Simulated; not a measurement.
# CuNi3: a trial structure relaxed

The task: take a trial cell of CuNi3 to zero force and stress.

Program: an electronic-structure code. Level of theory: DFT PBE, scalar-relativistic, plane waves, PAW. These are calculated values, not measurements.

## (1) The structure to begin with

Symmetry: I4/mmm, No. 139, tetragonal system. The conventional cell has a = 3.512 Å, b = 3.512 Å, c = 6.938 Å, α = 90.00°, β = 90.00°, γ = 90.00°. Cu (site symmetry 4/mmm) is surrounded by 12 Ni at 2.47 to 2.48 Å. Around Ni (site symmetry -4m2) lie 4 Cu at 2.47 Å and 8 Ni at 2.47 to 2.48 Å. Ni (site symmetry 4/mmm) has 8 Ni at 2.47 Å and 4 Cu at 2.48 Å as nearest neighbours.

Structure file:

```cif
data_structure
_symmetry_space_group_name_H-M 'P 1'
_symmetry_Int_Tables_number 1
_cell_length_a 4.2666
_cell_length_b 4.2666
_cell_length_c 4.2666
_cell_angle_alpha 131.387
_cell_angle_beta 131.387
_cell_angle_gamma 71.199
_cell_volume 42.80
loop_
_atom_site_label
_atom_site_type_symbol
_atom_site_fract_x
_atom_site_fract_y
_atom_site_fract_z
_atom_site_occupancy
Cu1 Cu 0.00000 0.00000 0.00000 1
Ni1 Ni 0.75000 0.25000 0.50000 1
Ni2 Ni 0.25000 0.75000 0.50000 1
Ni3 Ni 0.50000 0.50000 0.00000 1
```

The start is a polymorph listed in a database, not an invented cell.

## (2) Probe: one point on a coarse mesh

The input, input.yaml:

```yaml
crystal:
  lattice:
    - [-1.75621188, 1.75621188, 3.46917868]
    - [1.75621188, -1.75621188, 3.46917868]
    - [1.75621188, 1.75621188, -3.46917868]
  atoms:
    - { symbol: Cu, position: [0.0, 0.0, 0.0] }
    - { symbol: Ni, position: [0.75, 0.25, 0.5], spin: 2.0 }
    - { symbol: Ni, position: [0.25, 0.75, 0.5], spin: 2.0 }
    - { symbol: Ni, position: [0.5, 0.5, 0.0], spin: 2.0 }
basis:
  ecutwfc: 420
kpoints:
  mp_grid: { grid: [8, 8, 8] }
hamiltonian:
  xc: pbe
scf:
  occupations: { method: gaussian, width: 0.1 }
  lower_state_search: "off"
output:
  forces: true
  stress: true
  eigenvalues: true
  populations: true
magnetization:
  spin_polarized: true
```

Run with:

```sh
$ dft run input.yaml --threads 4 --pin off --max-ram 8192MiB --backend cpu --events-out ev --progress --plain --runs-dir out
```

Standard output, shortened:

```text
Warning: RAYON_NUM_THREADS=4 ignored (pool sized by the plan → 4); use --threads N
[...]
Pseudopotentials: kind: paw
Pseudopotential: Cu, paw, valence charge 19, recommended cutoff 420 eV (normal), Cu.paw
Pseudopotential: Ni, paw, valence charge 18, recommended cutoff 420 eV (normal), Ni.paw
Functional definition: PBE
[...]
Crystal: 4 atoms, lattice volume = 42.800 Å³
Basis set: ecut = 420 eV, 819 PW (Γ), exchange–correlation on 60×60×60 points (8 copies of the dense FFT grid, shifted against one another)
Bands: 48, of which v1, the nominal top of the filled ones, is band 37 counted from 1 (36 counted from 0)
Symmetry: 16 space group operations
Space group: I4/mmm (ITA 139), of the structure as read, at distance tolerance 3.5e-5 Å
Magnetic group: BNS 139.531 (UNI 1191), of the structure as read, at distance tolerance 3.5e-5 Å
k-points: 59 of 512
[...]
Starting moments: Σ|m| = 6 μB on 3 of 4 sites
[...]
SCF iter   1: F=—  HF=-24152.018007 eV  |F-HF|=—  |Δ(HF+E_count)|=         —  Δρ=5.21e-1 (↑3.06e-1 ↓5.21e-1)  dr2=1.99e2  dr2_m=1.79e1  M=1.200 μB ∫|m|=1.450 μB  β_m=0.30  ethr=3.10e-3  ⟨swp⟩=5.9  Hψ=18404  notcnv=0  defer=52
[...]
spin=Collinear: Kerker preconditioning applied to the charge; magnetization (m = ρ↑ − ρ↓) channel mixes plain (no charge-response kernel on spin).
[...]
spin-set hold released at iteration 5 (the charge has settled, or the pull on large starting moments outlasts its swing): the magnetisation degrees of freedom join the quasi-Newton model from the next iteration; the mixer history was flushed
[...]
SCF iter  19: F=-24144.189119 eV  HF=-24144.189119 eV  |F-HF|=4.11e-8  |Δ(HF+E_count)|=   1.75e-8  Δρ=8.11e-6 (↑4.48e-6 ↓8.11e-6)  dr2=4.41e-8  dr2_m=1.43e-9  M=1.587 μB ∫|m|=1.829 μB  ethr=1.37e-10  ⟨swp⟩=2.3  Hψ=16628  notcnv=0
[...]
SCF converged after 19 iterations
Magnetization: 1.5867 μB (37.2933 up, 35.7067 down)
Absolute magnetization: 1.8305 μB (∫|ρ↑−ρ↓|, with the PAW one-centre terms)
Spin contamination: 0.0203 ħ² per cell (⟨S²⟩ above its minimum at these occupations)
Per-site moments (μB) at R_I (Å): [(0.015435190783054421, 1.0182218336915376), (0.5401615592338399, 1.0182218336915376), (0.5401615592338399, 1.0182218336915376), (0.5854598310939618, 1.0182218336915376)]
Free energy (F): -24144.189119 eV
[...]
E sigma→0 (E₀):  -24144.177895 eV
Entropy (-TS):   -0.022448 eV (-5.612 meV/atom)
Fermi energy:    18.534915 eV
[...]
--- Forces (eV/Å), atoms counted from 1 ---
  atom   1  Cu    -0.00000000     0.00000000     0.00000000
  atom   2  Ni     0.00000000    -0.00000000     0.00000000
  atom   3  Ni     0.00000000    -0.00000000     0.00000000
  atom   4  Ni    -0.00000000     0.00000000     0.00000000
[...]
--- Stress (GPa, compression-positive) ---
        7.349776       0.000000       0.000000
        0.000000       7.349776       0.000000
        0.000000       0.000000       8.457500
  P = ⅓ Tr σ = 7.7190 GPa (77.190 kbar)
--- Band table (eV; the first three rows and the last of 118) ---
[...]
--- Löwdin populations: 4 sites ---
  site symbol       q [e]    m [muB]
     0     Cu     18.7502     0.0205
     1     Ni     17.8167     0.5294
     2     Ni     17.8167     0.5294
     3     Ni     17.7782     0.5818
  spilling = 0.011482 (of n_electrons = 73.000000)
```

Run time: 8.9 s. Hardware: 4 threads of Arm Neoverse V1, shared host; peak memory 0.5 GiB.

Per atom:

```csv
atom,moment in the atom's sphere (μB),Löwdin electrons
Cu1,0.02,18.75
Ni2,0.54,17.82
Ni3,0.54,17.82
Ni4,0.59,17.78
```

The Löwdin counts miss 0.84 of the 73 electrons, which the atomic orbitals do not span, so they are no charges.

From the probe: pressure 7.7 GPa, largest force 0.00 eV/Å, gap on this mesh none (metal). A guess like this is first relaxed loosely on the coarse mesh.

## (3) Coarse relaxation

Changes to input.yaml since step 2:

```diff
@@ -26 +26,6 @@
   spin_polarized: true
+relax:
+  adjacent_minimum: "off"
+  f_tol: 0.04
+  max_steps: 70
+  cell: { stress_tol: 0.4 }
```

Run with:

```sh
$ dft run input.yaml --threads 4 --pin off --max-ram 8192MiB --backend cpu --events-out ev --progress --plain --runs-dir out
```

Standard output:

```text
Warning: RAYON_NUM_THREADS=4 ignored (pool sized by the plan → 4); use --threads N
Engine: dft, aarch64-unknown-linux-gnu
[... 4 set-up lines as earlier in the session ...]
  parameter kappa = 0.804
  parameter beta = 0.06672455060314922
  exchange = pbe_x(kappa = kappa, mu = beta*pi^2/3)
  correlation = pbe_c(beta = beta)
Crystal: 4 atoms, lattice volume = 42.800 Å³
Basis set: ecut = 420 eV, 819 PW (Γ), exchange–correlation on 60×60×60 points (8 copies of the dense FFT grid, shifted against one another)
Bands: 48, of which v1, the nominal top of the filled ones, is band 37 counted from 1 (36 counted from 0)
[... 2 set-up lines as earlier in the session ...]
Magnetic group: BNS 139.531 (UNI 1191), of the structure as read, at distance tolerance 3.5e-5 Å
k-points: 59 of 512
Non-local potential: Cu, projectors of the file, l = 0: 3, l = 1: 2, l = 2: 3, l = 3: 1
Non-local potential: Ni, projectors of the file, l = 0: 3, l = 1: 2, l = 2: 3, l = 3: 1
PAW form: soft (Blöchl's): semilocal exchange-correlation on the pseudo side does not see the compensation charge
PAW one-centre angular grid: Cu, 590 points (default); XC on 64 Gauss nodes
PAW one-centre angular grid: Ni, 590 points (default); XC on 64 Gauss nodes
Initial density: superposition of atomic densities (chi_scale 0.1, normalization cell)
Starting moments: Σ|m| = 6 μB on 3 of 4 sites
Initial wavefunctions: pseudopotential atomic-orbital guess
Functional: x = pbe(κ = 0.804, μ = 0.2195149727645171), c = pbe(β = 0.06672455060314922)
SCF iter   1: F=—  HF=-24152.018007 eV  |F-HF|=—  |Δ(HF+E_count)|=         —  Δρ=5.21e-1 (↑3.06e-1 ↓5.21e-1)  dr2=1.99e2  dr2_m=1.79e1  M=1.200 μB ∫|m|=1.450 μB  β_m=0.30  ethr=3.10e-3  ⟨swp⟩=5.9  Hψ=18404  notcnv=0  defer=52
preconditioner: auto → Kerker (q_TF=auto, 2.982 Å⁻¹)  [metal: Δε(μ)=0.005 eV  Ē_g=11.903 eV  σ=0.100 eV  W_gap=0.03  n_scr=14 (ndim 8)  ℏωp=36.3 eV  f_vac=0.000  D(μ)=8.28/eV (n_scr^D=130)]
spin=Collinear: Kerker preconditioning applied to the charge; magnetization (m = ρ↑ − ρ↓) channel mixes plain (no charge-response kernel on spin).
SCF iter   2: F=—  HF=-24155.715783 eV  |F-HF|=—  |Δ(HF+E_count)|=    3.70e0  Δρ=2.60e-1 (↑2.60e-1 ↓1.85e-1)  dr2=4.03e1  dr2_m=2.87e0  M=3.339 μB ∫|m|=3.743 μB  β_m=0.30  ethr=3.10e-3  ⟨swp⟩=4.0  Hψ=15995  notcnv=0  defer=488
SCF iter   3: F=—  HF=-24144.043679 eV  |F-HF|=—  |Δ(HF+E_count)|=    1.17e1  Δρ=1.47e-1 (↑1.47e-1 ↓1.13e-1)  dr2=4.46e0  dr2_m=4.63e0  M=2.790 μB ∫|m|=3.274 μB  β_m=0.30  ethr=3.10e-3  ⟨swp⟩=3.1  Hψ=14913  notcnv=0  defer=576
SCF iter   4: F=—  HF=-24143.145361 eV  |F-HF|=—  |Δ(HF+E_count)|=   8.98e-1  Δρ=1.22e-1 (↑1.21e-1 ↓1.22e-1)  dr2=1.04e-1  dr2_m=5.74e0  M=2.575 μB ∫|m|=3.120 μB  β_m=0.30  ethr=3.10e-3  ⟨swp⟩=2.8  Hψ=11969  notcnv=0  defer=547
SCF iter   5: F=—  HF=-24143.605140 eV  |F-HF|=—  |Δ(HF+E_count)|=   4.60e-1  Δρ=1.06e-1 (↑8.94e-2 ↓1.06e-1)  dr2=3.85e-1  dr2_m=3.66e0  M=2.344 μB ∫|m|=2.880 μB  β_m=0.30  ethr=1.43e-4  ⟨swp⟩=2.1  Hψ=11558  notcnv=0  defer=538
Mixer restart at iter 5: flushing history
spin-set hold released at iteration 5 (the charge has settled, or the pull on large starting moments outlasts its swing): the magnetisation degrees of freedom join the quasi-Newton model from the next iteration; the mixer history was flushed
SCF iter   6: F=—  HF=-24143.837488 eV  |F-HF|=—  |Δ(HF+E_count)|=   2.32e-1  Δρ=7.60e-2 (↑7.40e-2 ↓7.60e-2)  dr2=4.57e-1  dr2_m=2.04e0  M=2.286 μB ∫|m|=2.780 μB  β_m=0.60  ethr=1.43e-4  ⟨swp⟩=2.0  Hψ=9806  notcnv=0  defer=538
SCF iter   7: F=—  HF=-24144.465467 eV  |F-HF|=—  |Δ(HF+E_count)|=   6.28e-1  Δρ=1.28e-1 (↑5.03e-2 ↓1.28e-1)  dr2=7.75e0  dr2_m=1.44e0  M=2.016 μB ∫|m|=2.467 μB  β_m=0.41  ethr=1.43e-4  ⟨swp⟩=2.9  Hψ=11778  notcnv=0  defer=535  recentre
SCF iter   8: F=—  HF=-24144.391149 eV  |F-HF|=—  |Δ(HF+E_count)|=   7.43e-2  Δρ=8.66e-2 (↑3.77e-2 ↓8.66e-2)  dr2=3.15e0  dr2_m=7.87e-1  M=1.825 μB ∫|m|=2.227 μB  β_m=0.39  ethr=1.43e-4  ⟨swp⟩=3.0  Hψ=11535  notcnv=0  defer=546
SCF iter   9: F=—  HF=-24144.185474 eV  |F-HF|=—  |Δ(HF+E_count)|=   2.06e-1  Δρ=7.26e-3 (↑7.26e-3 ↓7.12e-3)  dr2=1.91e-2  dr2_m=1.38e-2  M=1.644 μB ∫|m|=1.980 μB  β_m=0.46  ethr=1.43e-4  ⟨swp⟩=2.4  Hψ=11466  notcnv=0  defer=543
SCF iter  10: F=—  HF=-24144.185444 eV  |F-HF|=—  |Δ(HF+E_count)|=   2.94e-5  Δρ=2.90e-3 (↑1.87e-3 ↓2.90e-3)  dr2=2.48e-3  dr2_m=1.51e-3  M=1.587 μB ∫|m|=1.880 μB  β_m=0.69  ethr=2.62e-5  ⟨swp⟩=1.6  Hψ=6292  notcnv=0  defer=543
SCF iter  11: F=—  HF=-24144.189659 eV  |F-HF|=—  |Δ(HF+E_count)|=   4.21e-3  Δρ=2.90e-3 (↑2.84e-3 ↓2.90e-3)  dr2=8.06e-3  dr2_m=2.03e-4  M=1.584 μB ∫|m|=1.840 μB  β_m=0.70  ethr=3.39e-6  ⟨swp⟩=2.0  Hψ=9258  notcnv=0  defer=543
SCF iter  12: F=—  HF=-24144.189431 eV  |F-HF|=—  |Δ(HF+E_count)|=   2.28e-4  Δρ=2.12e-3 (↑1.42e-3 ↓2.12e-3)  dr2=3.57e-3  dr2_m=2.17e-4  M=1.586 μB ∫|m|=1.837 μB  β_m=0.81  ethr=3.39e-6  ⟨swp⟩=2.0  Hψ=7593  notcnv=0  defer=543
SCF iter  13: F=—  HF=-24144.189120 eV  |F-HF|=—  |Δ(HF+E_count)|=   3.11e-4  Δρ=8.40e-4 (↑4.75e-4 ↓8.40e-4)  dr2=4.84e-4  dr2_m=4.70e-5  M=1.588 μB ∫|m|=1.834 μB  β_m=0.80  ethr=3.39e-6  ⟨swp⟩=1.7  Hψ=5786  notcnv=0  defer=543
SCF iter  14: F=—  HF=-24144.189105 eV  |F-HF|=—  |Δ(HF+E_count)|=   1.50e-5  Δρ=1.46e-4 (↑1.19e-4 ↓1.46e-4)  dr2=1.40e-5  dr2_m=6.50e-7  M=1.587 μB ∫|m|=1.830 μB  β_m=0.90  ethr=6.63e-7  ⟨swp⟩=1.1  Hψ=5176  notcnv=0  defer=543
SCF iter  15: F=—  HF=-24144.189119 eV  |F-HF|=—  |Δ(HF+E_count)|=   1.45e-5  Δρ=8.84e-5 (↑4.62e-5 ↓8.84e-5)  dr2=4.49e-6  dr2_m=3.26e-7  M=1.587 μB ∫|m|=1.829 μB  β_m=0.95  ethr=1.92e-8  ⟨swp⟩=2.2  Hψ=6865  notcnv=0  defer=543
SCF iter  16: F=—  HF=-24144.189119 eV  |F-HF|=—  |Δ(HF+E_count)|=   1.72e-7  Δρ=1.32e-5 (↑1.11e-5 ↓1.32e-5)  dr2=1.24e-7  dr2_m=1.21e-8  M=1.587 μB ∫|m|=1.829 μB  β_m=0.97  ethr=6.16e-9  ⟨swp⟩=1.7  Hψ=5866  notcnv=0  defer=543
SCF iter  17: F=—  HF=-24144.189119 eV  |F-HF|=—  |Δ(HF+E_count)|=   3.70e-9  Δρ=1.95e-5 (↑1.03e-5 ↓1.95e-5)  dr2=2.74e-7  dr2_m=1.44e-8  M=1.587 μB ∫|m|=1.829 μB  β_m=0.97  ethr=1.37e-10  ⟨swp⟩=9.8  Hψ=25927  notcnv=0
SCF iter  18: F=—  HF=-24144.189119 eV  |F-HF|=—  |Δ(HF+E_count)|=   2.28e-9  Δρ=1.57e-5 (↑1.00e-5 ↓1.57e-5)  dr2=1.80e-7  dr2_m=4.43e-9  M=1.587 μB ∫|m|=1.829 μB  β_m=0.73  ethr=1.70e-10  ⟨swp⟩=2.1  Hψ=7669  notcnv=0
SCF iter  19: F=-24144.189119 eV  HF=-24144.189119 eV  |F-HF|=4.11e-8  |Δ(HF+E_count)|=   1.75e-8  Δρ=8.10e-6 (↑4.47e-6 ↓8.10e-6)  dr2=4.40e-8  dr2_m=1.42e-9  M=1.587 μB ∫|m|=1.829 μB  ethr=1.37e-10  ⟨swp⟩=2.3  Hψ=16629  notcnv=0
SCF 1 converged in 19 iterations: F = -24144.189119 eV  dr2 = 4.40e-8
relax step   1: F+E_penalty+E_count = -24144.18911899 eV  Δ(F+E_penalty+E_count) = +0.000e0 eV  max|allowed force component| = 1.193e-18 eV/Å  Δτ_max = 0.0000 Å  P = +7.719 GPa  Ω = 42.800 Å³  (19 SCF iters, dr2 threshold 1.00e-7 eV, accepted)
[... 18 lines left out ...]
relax step   2: F+E_penalty+E_count = -24144.21745573 eV  Δ(F+E_penalty+E_count) = -2.834e-2 eV  max|allowed force component| = 2.602e-18 eV/Å  Δτ_max = 0.0000 Å  P = +3.870 GPa  Ω = 43.588 Å³  energy of the carried Pulay correction = -4.096e-4 eV  (9 SCF iters, dr2 threshold 4.00e-7 eV, accepted)
[... 16 lines left out ...]
relax step   3: F+E_penalty+E_count = -24144.22788167 eV  Δ(F+E_penalty+E_count) = -1.043e-2 eV  max|allowed force component| = 1.952e-18 eV/Å  Δτ_max = 0.0000 Å  P = +0.244 GPa  Ω = 44.413 Å³  energy of the carried Pulay correction = -8.319e-4 eV  (10 SCF iters, dr2 threshold 4.00e-7 eV, accepted)
[... 12 lines left out ...]
relax step   4: F+E_penalty+E_count = -24144.22795442 eV  Δ(F+E_penalty+E_count) = -7.274e-5 eV  max|allowed force component| = 1.735e-18 eV/Å  Δτ_max = 0.0000 Å  P = -0.012 GPa  Ω = 44.475 Å³  energy of the carried Pulay correction = -8.637e-4 eV  (7 SCF iters, dr2 threshold 4.00e-7 eV, accepted)
[... 14 lines left out ...]
relax step   5: F+E_penalty+E_count = -24144.22864544 eV  Δ(F+E_penalty+E_count) = -6.910e-4 eV  max|allowed force component| = 1.735e-18 eV/Å  Δτ_max = 0.0000 Å  P = -0.036 GPa  Ω = 44.475 Å³  stress off target by 8.80e-2 GPa  SCF on the basis re-selected at this cell (its energy is not comparable with the rows above)  (9 SCF iters)
basis re-selected at this cell: Δ(F+E_penalty+E_count) = -6.910e-4 eV, ΔP = -0.024 GPa vs the last step (what re-selecting the basis moved, of the pressure what is left beyond the Pulay correction that the steps carried, after the strain that the cell walked since its last selection, with what the two solves' SCF thresholds leave and, on support functions, any second-order correction that the steps lacked; it is no measure of the basis error at this ecutwfc). This SCF's stress stands 8.80e-2 GPa from its target on what of the cell is left free (relax.cell.stress_tol is 4.00e-1 GPa) and its largest allowed force component is 1.73e-18 eV/Å (relax.f_tol is 4.00e-2 eV/Å): within both
SCF converged after 9 iterations
Magnetization: 1.6175 μB (37.3087 up, 35.6913 down)
Absolute magnetization: 1.8779 μB (∫|ρ↑−ρ↓|, with the PAW one-centre terms)
Spin contamination: 0.0225 ħ² per cell (⟨S²⟩ above its minimum at these occupations)
Per-site moments (μB) at R_I (Å): [(0.012318972921824043, 1.0326835519514763), (0.5524134207389959, 1.0326835519514763), (0.5524134207389962, 1.0326835519514763), (0.6001834248659834, 1.0326835519514763)]
Free energy (F): -24144.228645 eV
Harris-Foulkes:  -24144.228645 eV  (|F-HF|=2.33e-10)
Internal energy: -24144.205166 eV  (E = F + TS)
E sigma→0 (E₀):  -24144.216906 eV
Entropy (-TS):   -0.023479 eV (-5.870 meV/atom)
Fermi energy:    17.658998 eV
--- Per-component energies (eV) ---
  E_band       = -1211.648889
  E_kinetic    = 1146.822345
  E_local      = -14367.847016  (includes V_loc(G=0)·N_el)
  E_nonlocal   = 2297.370854
  E_hartree    = 6091.810328
  E_xc         = -343.853900
  E_vxc        = -443.480650  (∫ρ·V_xc dr)
  E_paw        = -6552.422003  (= ΣΔE_a)
  E_vpaw       = -2028.136215  (= ΣTr[D̂ρ^β])
  E_aug_tail   = 0.001497  (compensation charges beyond the density's cutoff)
  E_ewald      = -12416.087271
  E_smearing   = -0.023479  (= −TS)
  E_closure    = -0.000000  (closes the sum)
  Σ components = -24144.228645   (vs F -24144.228645, Δ=0.00e0)
--- Forces (eV/Å), atoms counted from 1 ---
  atom   1  Cu    -0.00000000    -0.00000000     0.00000000
  atom   2  Ni    -0.00000000     0.00000000     0.00000000
  atom   3  Ni     0.00000000     0.00000000    -0.00000000
  atom   4  Ni     0.00000000    -0.00000000     0.00000000
  max |Σ_I F_I| component: 8.67e-19 eV/Å
--- Stress (GPa, compression-positive) ---
       -0.087995       0.000000      -0.000000
        0.000000      -0.087995       0.000000
       -0.000000       0.000000       0.068349
  P = ⅓ Tr σ = -0.0359 GPa (-0.359 kbar)
--- Band table (eV; the first three rows and the last of 118) ---
  k-point 0 ↑: bands = ["-94.8448", "-85.8090", "-85.6784", "-85.6600", "-52.2215", "-52.2047", "-52.2047", "-46.2905", "-46.1611", "-46.1611", "-46.1097", "-46.1097", "-46.0474", "-46.0446", "-46.0097", "-46.0097", "8.5888", "13.0687", "13.5611", "13.7378", "14.1316", "14.3655", "14.3655", "14.8052", "14.8052", "15.2553", "15.2553", "15.2686", "15.8537", "16.2435", "16.5449", "16.5688", "17.0162", "17.1540", "17.1776", "17.1776", "17.3916", "19.9552", "25.0346", "25.0346", "25.1091", "25.1091", "26.4939", "27.1588", "27.3682", "27.8747", "28.4797", "32.0050"]
[... 3 lines left out ...]
--- Relaxed structure (4 steps of the walk, 4 accepted, 1 SCFs on fresh bases) ---
  F+E_penalty+E_count = -24144.22864544 eV   max|allowed force component| = 1.735e-18 eV/Å   (the final SCF, on the basis selected at the relaxed cell)
  cell:  # Å, volume = 44.4748 Å³
    - [-1.7740730252257741, 1.7740730252257741, 3.5327345589558816]
    - [1.7740730252257741, -1.7740730252257741, 3.5327345589558816]
    - [1.7740730252257741, 1.7740730252257741, -3.5327345589558816]
  atoms:
    - { symbol: Cu, position: [1.5153304663283092e-36, 7.499186751568363e-36, 6.412230784407127e-36] }
    - { symbol: Ni, position: [0.75, 0.25000000000000006, 0.5] }
    - { symbol: Ni, position: [0.25000000000000006, 0.75, 0.5] }
    - { symbol: Ni, position: [0.5, 0.5, 5.031466156878725e-35] }
--- Löwdin populations: 4 sites ---
  site symbol       q [e]    m [muB]
     0     Cu     18.7587     0.0180
     1     Ni     17.8140     0.5413
     2     Ni     17.8140     0.5413
     3     Ni     17.7763     0.5959
  spilling = 0.011467 (of n_electrons = 73.000000)
```

Wall time 26 s (4 threads of Arm Neoverse V1, shared host); peak memory 0.52 GiB.

Step by step:

```
step  energy from step 1 (eV/cell)  largest force component (eV/Å)  pressure (GPa)  volume (Å³)
   1                        0.0000                          0.0000            7.72        42.80
   2                       -0.0283                          0.0000            3.87        43.59
   3                       -0.0388                          0.0000            0.24        44.41
   4                       -0.0388                          0.0000           -0.01        44.47
   5                       -0.0395                          0.0000           -0.04        44.47
```

Step 1 is the start. Step 5 repeats the geometry before it on a plane-wave basis chosen anew for that cell, so its energy need not be comparable with the rows above.

Lengths and angles in the start's conventional setting:

|  | before | after | change |
| --- | --- | --- | --- |
| a (Å) | 3.512 | 3.548 | +1.0 % |
| b (Å) | 3.512 | 3.548 | +1.0 % |
| c (Å) | 6.938 | 7.065 | +1.8 % |
| volume (Å³/atom) | 10.70 | 11.12 | +3.9 % |
| shortest distance (Å) | 2.468 | 2.503 | +1.4 % |
| space group (0.01 Å) | I4/mmm | I4/mmm | same |

The run keeps the 16 symmetry operations of the start, so it could not have lowered the symmetry.

By site:

```csv
atom,moment in the atom's sphere (μB),Löwdin electrons
Cu1,0.01,18.76
Ni2,0.55,17.81
Ni3,0.55,17.81
Ni4,0.60,17.78
```

The Löwdin counts miss 0.84 of the 73 electrons, which the atomic orbitals do not span, so they are no charges.

(Part 1 of 2 ends here.)
